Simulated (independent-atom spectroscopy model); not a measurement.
Simulated ion backscattering from a thin film (Rutherford cross sections with L'Ecuyer screening, mean atomic weights, no energy loss or resonances); ideal resolution, and atoms about as light as the ion give no peak. Conditions: 3 MeV ⁷Li ions, scattering angle 160°.

Question: Which composition gives this spectrum?

```csv
energy (keV),relative intensity
1226,10.2
1510,9.4
2302,100.0
```

In this model the signal per atom, relative to the largest, is 0.102 for the peak at 1226, 0.189 for the peak at 1510, 1.00 for the peak at 2302.

A. Ca₂P₃Rh₂
B. Ca₂P₂Rh
C. CaP₂Rh₂
D. Ca₂PRh

Answer: C. Assignments: 1226 P, 1510 Ca, 2302 Rh. Intensity over signal per atom gives P 10.2/0.102 ≈ 100, Ca 9.4/0.189 ≈ 50, Rh 100.0/1.00 ≈ 100, in the ratio 2 : 1 : 2.
